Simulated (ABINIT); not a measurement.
# HgSe (F-43m) in ABINIT: notebook, part 2 of 2

ABINIT 10.8.3 (patched build). Earlier steps stand in the parts before.

### 5 Band structure, LDA

Input file run.abi:

```
# Datasets: ground state, then fixed potential
ndtset 2

# Pseudopotentials
pp_dirpath "./"
pseudos "Hg_sc.hgh, Se.hgh"

# Structure
acell 3*1.0
rprim
     0.0000000000     5.7428776927     5.7428776927
     5.7428776927     0.0000000000     5.7428776927
     5.7428776927     5.7428776927     0.0000000000
ntypat 2
znucl 80 34
natom 2
typat 1 2
xred
     0.0000000000     0.0000000000     0.0000000000
     0.7500000000     0.7500000000     0.7500000000

# Plane-wave basis
ecut 23.0

# Exchange and correlation
ixc 7

# Bands and occupations
occopt 3
tsmear 0.05 eV

# SCF cycle
nstep 100

# Output
iomode 3
prtwf 0
prteig 0
prtebands 0
enunit 1
prtden1 1

# Dataset 1
kptopt1 1
ngkpt1 8 8 8
nshiftk1 1
shiftk1 0.0 0.0 0.0
nband1 13
tolvrs1 1.0e-10

# Dataset 2: bands along G-X-W-K-G-L-U-W-L-K
iscf2 -2
getden2 1
nband2 17
nbdbuf2 2
tolwfr2 1.0e-12
kptopt2 -9
ndivsm2 6
prteig2 1
kptbounds2
     0.0000000000     0.0000000000     0.0000000000
     0.5000000000     0.0000000000     0.5000000000
     0.5000000000     0.2500000000     0.7500000000
     0.3750000000     0.3750000000     0.7500000000
     0.0000000000     0.0000000000     0.0000000000
     0.5000000000     0.5000000000     0.5000000000
     0.6250000000     0.2500000000     0.6250000000
     0.5000000000     0.2500000000     0.7500000000
     0.5000000000     0.5000000000     0.5000000000
     0.3750000000     0.3750000000     0.7500000000
```

Potentials or basis: HGH LDA semicore.

Command:

```console
$ abinit run.abi > log 2>&1
```

run.abo:

```text
.Version 10.8.3 of ABINIT
 DATASET    1 : space group F-4 3 m (#216); Bravais cF (face-center cubic)
================================================================================
 Values of the parameters that define the memory need for DATASET  1.
     intxc =       0    ionmov =       0      iscf =       7    lmnmax =       6
     lnmax =       6     mgfft =      36  mpssoang =       3    mqgrid =    3001
     natom =       2  nloc_mem =       1    nspden =       1   nspinor =       1
    nsppol =       1      nsym =      24    n1xccc =       0    ntypat =       2
    occopt =       3   xclevel =       1
       mpw =        2006          nfft =       46656          nkpt =          29
================================================================================
================================================================================

 DATASET    2 : space group F-4 3 m (#216); Bravais cF (face-center cubic)
================================================================================
 Values of the parameters that define the memory need for DATASET  2.
     intxc =       0    ionmov =       0      iscf =      -2    lmnmax =       6
     lnmax =       6     mgfft =      36  mpssoang =       3    mqgrid =    3001
     natom =       2  nloc_mem =       1    nspden =       1   nspinor =       1
    nsppol =       1      nsym =      24    n1xccc =       0    ntypat =       2
    occopt =       3   xclevel =       1
       mpw =        2012          nfft =       46656          nkpt =         103
================================================================================
================================================================================

--------------------------------------------------------------------------------
------------- Echo of variables that govern the present computation ------------
--------------------------------------------------------------------------------
 -outvars: echo values of preprocessed input variables --------
            acell      1.0000000000E+00  1.0000000000E+00  1.0000000000E+00 Bohr
              amu      2.00590000E+02  7.89600000E+01
             ecut      2.30000000E+01 Hartree
           enunit           1
           getden1          0
           getden2          1
             iscf1          7
             iscf2         -2
                       outvar_i_n : Printing only first  50 k-points.
              ixc           7
           jdtset        1    2
                       outvar_i_n : Printing only first  50 k-points.
           kptopt1          1
           kptopt2         -9
         kptrlatt        8    0    0      0    8    0      0    0    8
          kptrlen1     6.49732442E+01
          kptrlen2     3.00000000E+01
            natom           2
            nband1         13
            nband2         17
           nbdbuf1          0
           nbdbuf2          2
           ndtset           2
           ndivsm1          0
           ndivsm2          6
            ngfft          36      36      36
             nkpt1         29
             nkpt2        103
            nstep         100
             nsym          24
           ntypat           2
           occopt           3
        prtebands           0
           prteig1          0
           prteig2          1
            prtwf           0
            rprim      0.0000000000E+00  5.7428776927E+00  5.7428776927E+00
                       5.7428776927E+00  0.0000000000E+00  5.7428776927E+00
                       5.7428776927E+00  5.7428776927E+00  0.0000000000E+00
           shiftk1     0.00000000E+00  0.00000000E+00  0.00000000E+00
           shiftk2     5.00000000E-01  5.00000000E-01  5.00000000E-01
          spgroup         216
[... 929 lines left out ...]
  6.81E-06
 -3.5147E-01 -1.3276E-01 -1.2647E-01 -1.1856E-01 -1.1158E-01 -9.5071E-02
 -7.1821E-02  1.4947E-02  5.6767E-02  2.2680E-01  2.9022E-01  4.0014E-01
  4.1444E-01  4.2952E-01  5.3823E-01  6.1308E-01  6.5668E-01
 Non-SCF case, kpt  103 (  0.37500  0.37500  0.75000), residuals and eigenvalues=
  9.96E-13  4.28E-13  4.68E-13  1.38E-13  6.41E-13  8.68E-13  3.39E-13  7.29E-13
  5.65E-13  2.59E-13  6.94E-14  6.61E-13  4.00E-13  2.55E-13  1.47E-13  2.94E-09
  4.69E-06
 -3.5114E-01 -1.3282E-01 -1.2571E-01 -1.1943E-01 -1.1127E-01 -9.4053E-02
 -7.2403E-02  1.5154E-02  5.3471E-02  2.2707E-01  2.8356E-01  4.0922E-01
  4.2198E-01  4.2506E-01  5.4355E-01  6.1518E-01  6.4823E-01

--- !ResultsGS
iteration_state: {dtset: 2, }
comment   : Summary of ground state results
lattice_vectors:
- [  0.0000000,   5.7428777,   5.7428777, ]
- [  5.7428777,   0.0000000,   5.7428777, ]
- [  5.7428777,   5.7428777,   0.0000000, ]
lattice_lengths: [   8.12166,    8.12166,    8.12166, ]
lattice_angles: [ 60.000,  60.000,  60.000, ] # degrees, (23, 13, 12)
lattice_volume:   3.7880761E+02
convergence: {deltae:  0.000E+00, res2:  0.000E+00, residm:  9.980E-13, diffor:  0.000E+00, }
etotal    :  -5.06883763E+01
entropy   :   0.00000000E+00
fermie    :   1.26397345E-01
cartesian_stress_tensor: null
pressure_GPa: null
xred      :
- [  0.0000E+00,   0.0000E+00,   0.0000E+00, Hg]
- [  7.5000E-01,   7.5000E-01,   7.5000E-01, Se]
cartesian_forces: null
force_length_stats: {min: null, max: null, mean: null, }
...

 Integrated electronic density in atomic spheres:
 ------------------------------------------------
 Atom  Sphere_radius  Integrated_density
    1        2.00000          8.55324066
    2        2.00000          3.21970020
================================================================================

 ----iterations are completed or convergence reached----

 Mean square residual over all n,k,spin=   44.501E-14; max=  99.805E-14
 reduced coordinates (array xred) for    2 atoms
       0.000000000000      0.000000000000      0.000000000000
       0.750000000000      0.750000000000      0.750000000000

 cartesian coordinates (angstrom) at end:
    1      0.00000000000000     0.00000000000000     0.00000000000000
    2      4.55849999687752     4.55849999687752     4.55849999687752
 length scales=  1.000000000000  1.000000000000  1.000000000000 bohr
              =  0.529177210544  0.529177210544  0.529177210544 angstroms
 Eigenvalues (   eV  ) for nkpt= 103  k points:
 kpt#   1, nband= 17, wtk=  1.00000, kpt=  0.0000  0.0000  0.0000 (reduced coord)
 -10.18604   -3.84011   -3.84011   -3.84011   -3.08302   -3.08302    2.21348    3.38602
   3.38602    3.38602    8.71921    8.71921    8.71921   11.55704   14.81823   14.81823
  15.11421
 kpt#   2, nband= 17, wtk=  1.00000, kpt=  0.0294  0.0000  0.0294 (reduced coord)
 -10.18097   -3.84054   -3.83687   -3.83687   -3.08502   -3.08205    2.12966    3.35932
   3.35932    3.47465    8.64411    8.75070    8.75070   11.66235   14.38626   14.81996
  15.14464
 kpt#   3, nband= 17, wtk=  1.00000, kpt=  0.0588  0.0000  0.0588 (reduced coord)
 -10.16563   -3.84217   -3.82724   -3.82724   -3.08899   -3.07924    1.92778    3.28220
   3.28220    3.69156    8.44763    8.84314    8.84314   11.94779   13.81794   14.82517
  15.23561
 kpt#   4, nband= 17, wtk=  1.00000, kpt=  0.0882  0.0000  0.0882 (reduced coord)
 -10.14061   -3.84391   -3.81071   -3.81071   -3.09637   -3.07474    1.67327    3.16034
   3.16034    3.96784    8.18432    8.99112    8.99112   12.34653   13.27852   14.83365
  15.38627
 kpt#   5, nband= 17, wtk=  1.00000, kpt=  0.1176  0.0000  0.1176 (reduced coord)
[... 381 lines left out ...]
   1.77273    6.02793    8.20945   10.36210   10.76096   12.30215   14.55869   15.85640
  17.04858
 kpt# 101, nband= 17, wtk=  1.00000, kpt=  0.4000  0.4000  0.7000 (reduced coord)
  -9.57840   -3.61517   -3.46927   -3.20475   -3.04160   -2.62991   -1.93589    0.47837
   1.65263    6.12847    8.06013   10.58505   11.03086   11.97217   14.57097   16.36771
  17.42413
 kpt# 102, nband= 17, wtk=  1.00000, kpt=  0.3875  0.3875  0.7250 (reduced coord)
  -9.56391   -3.61266   -3.44139   -3.22620   -3.03617   -2.58700   -1.95435    0.40673
   1.54470    6.17160    7.89729   10.88826   11.27740   11.68775   14.64608   16.68266
  17.86927
 kpt# 103, nband= 17, wtk=  1.00000, kpt=  0.3750  0.3750  0.7500 (reduced coord)
  -9.55514   -3.61411   -3.42078   -3.24983   -3.02783   -2.55931   -1.97020    0.41235
   1.45502    6.17887    7.71620   11.13537   11.48278   11.56658   14.79075   16.74003
  17.63932

== END DATASET(S) ==============================================================
================================================================================

 -outvars: echo values of variables after computation  --------
            acell      1.0000000000E+00  1.0000000000E+00  1.0000000000E+00 Bohr
           etotal1    -5.0688376279E+01
            fcart1    -0.0000000000E+00 -0.0000000000E+00 -0.0000000000E+00
                      -0.0000000000E+00 -0.0000000000E+00 -0.0000000000E+00
            rprim      0.0000000000E+00  5.7428776927E+00  5.7428776927E+00
                       5.7428776927E+00  0.0000000000E+00  5.7428776927E+00
                       5.7428776927E+00  5.7428776927E+00  0.0000000000E+00
           strten1     7.7841287214E-05  7.7841287214E-05  7.7841287214E-05
                       0.0000000000E+00  0.0000000000E+00  0.0000000000E+00
           xangst      0.0000000000E+00  0.0000000000E+00  0.0000000000E+00
                       4.5584999969E+00  4.5584999969E+00  4.5584999969E+00
             xred      0.0000000000E+00  0.0000000000E+00  0.0000000000E+00
                       7.5000000000E-01  7.5000000000E-01  7.5000000000E-01
 Calculation completed.
```

What came out:

| Item | Value |
| --- | --- |
| Free energy | -1379.3010 eV |
| Band gap on the k mesh | none (metal or under the smearing width) |
| Valence electrons inside the program's atomic spheres | Hg 8.55; Se 3.22 |

Levels at the corners of the path, in eV from the Fermi level:
| point | band 6 | band 7 | band 8 | band 9 | band 10 | band 11 | band 12 | band 13 |
| --- | --- | --- | --- | --- | --- | --- | --- | --- |
| Γ | -6.52 | -1.23 | -0.05 | -0.05 | -0.05 | 5.28 | 5.28 | 5.28 |
| X | -6.16 | -5.24 | -2.41 | -2.41 | 2.61 | 2.73 | 8.17 | 9.58 |
| W | -5.90 | -5.45 | -2.88 | -2.54 | 3.47 | 4.94 | 5.82 | 7.22 |
| K | -6.00 | -5.41 | -3.03 | -1.98 | 2.74 | 4.28 | 7.70 | 8.04 |
| Γ | -6.52 | -1.23 | -0.05 | -0.05 | -0.05 | 5.28 | 5.28 | 5.28 |
| L | -6.21 | -5.69 | -1.06 | -1.06 | 0.87 | 6.08 | 6.08 | 6.72 |
| U | -6.00 | -5.41 | -3.03 | -1.98 | 2.74 | 4.28 | 7.70 | 8.04 |
| W | -5.90 | -5.45 | -2.88 | -2.54 | 3.47 | 4.94 | 5.82 | 7.22 |
| L | -6.21 | -5.69 | -1.06 | -1.06 | 0.87 | 6.08 | 6.08 | 6.72 |
| K | -6.00 | -5.41 | -3.03 | -1.98 | 2.74 | 4.28 | 7.70 | 8.04 |

Caveat: the cutoff is too short for stress, so the log's stress isn't used; spin-orbit coupling is left out, which moves the levels of the heavy elements; HGH potentials are hard and often keep d shells in the core, so these values are rough.

### 6 Band structure, AM05

run.abi: that of step 5 with these lines changed.

```diff
@@ -5,10 +5,10 @@
 pp_dirpath "./"
-pseudos "Hg_sc.hgh, Se.hgh"
+pseudos "Hg.GGA_PBE-JTH.xml, Se.GGA_PBE-JTH.xml"
 
 # Structure
-acell 3*1.0
+acell 8.1216555201 8.1216555201 8.1216555201
 rprim
-     0.0000000000     5.7428776927     5.7428776927
-     5.7428776927     0.0000000000     5.7428776927
-     5.7428776927     5.7428776927     0.0000000000
+     0.0000000000     0.7071067812     0.7071067812
+     0.7071067812     0.0000000000     0.7071067812
+     0.7071067812     0.7071067812     0.0000000000
 ntypat 2
@@ -22,6 +22,7 @@
 # Plane-wave basis
-ecut 23.0
+ecut 20.0
+pawecutdg 40.0
 
 # Exchange and correlation
-ixc 7
+ixc -120135
 
@@ -39,3 +40,2 @@
 prtebands 0
-enunit 1
 prtden1 1
@@ -48,3 +48,3 @@
 nband1 13
-tolvrs1 1.0e-10
+tolvrs1 1.0e-9
 
@@ -59,2 +59,3 @@
 prteig2 1
+prtvol2 -3
 kptbounds2
```

Potentials or basis: JTH PAW PBE v2.0.

Command:

```console
$ abinit run.abi > log 2>&1
```

The run converged. Its results:

| Item | Value |
| --- | --- |
| Free energy | -1410.5235 eV |
| Pressure | 2.1 GPa |
| Band gap on the k mesh | none (metal or under the smearing width) |
| Valence electrons inside the program's atomic spheres | Hg 9.98; Se 3.91 |

Levels at the corners of the path, in eV from the Fermi level:
```csv
point,band 5,band 6,band 7,band 8,band 9,band 10,band 11,band 12,band 13,band 14
Γ,-6.50,-6.50,-1.01,-0.05,-0.05,-0.05,5.41,5.41,5.41,8.54
X,-6.38,-6.12,-5.19,-2.37,-2.37,2.71,2.96,8.47,9.81,9.81
W,-6.55,-5.87,-5.40,-2.81,-2.49,3.55,5.11,6.04,7.47,10.17
K,-6.44,-5.96,-5.36,-2.96,-1.95,2.87,4.45,7.97,8.19,8.37
Γ,-6.50,-6.50,-1.01,-0.05,-0.05,-0.05,5.41,5.41,5.41,8.54
L,-6.45,-6.17,-5.61,-1.04,-1.04,1.04,6.20,6.20,7.00,9.28
U,-6.44,-5.96,-5.36,-2.96,-1.95,2.87,4.45,7.97,8.19,8.37
W,-6.55,-5.87,-5.40,-2.81,-2.49,3.55,5.11,6.04,7.47,10.17
L,-6.45,-6.17,-5.61,-1.04,-1.04,1.04,6.20,6.20,7.00,9.28
K,-6.44,-5.96,-5.36,-2.96,-1.95,2.87,4.45,7.97,8.19,8.37
```

Caveat: the PAW data sets were made with another functional, which shifts forces and pressure a little; spin-orbit coupling is left out, which moves the levels of the heavy elements.

### 7 Summary

```csv
task,level,potentials or basis,gap on the mesh (eV),pressure (GPa)
band structure,LDA-Teter,JTH PAW LDA v2.0,none,-0.2
band structure,LDA-VWN,JTH PAW LDA v2.0,none,-0.3
equation of state,LDA-Teter,JTH PAW LDA v2.0,-,-
band structure,AM05,JTH PAW PBE v2.0,none,2.1
```

Alike in all rows: no spin polarisation; cell as given; k mesh 8 × 8 × 8; cutoff (eV) 544; smearing fermi-dirac 0.05 eV.

Caveats: spin-orbit coupling is left out, which moves the levels of the heavy elements (some runs); pressures at fixed basis lie under the slope of the energies (some runs); the PAW data sets were made with another functional, which shifts forces and pressure a little (some runs).

Absolute energies hang on the potentials; compare differences alone.

### 8 Comparison with measurements

Step 4. Measured bulk modulus of HgSe: 51.6 GPa (quoted in “The pseudo-binary mercury chalcogenide alloy HgSe0.7S0.3 at high pressure: a mechanism of the zinc blende/cinnabar reconstructive phase transition”, 2002, arxiv:cond-mat/0209548). This calculation gives 58 GPa (+12.1 %). The fit is for a static lattice scaled at fixed shape and fixed fractional positions.
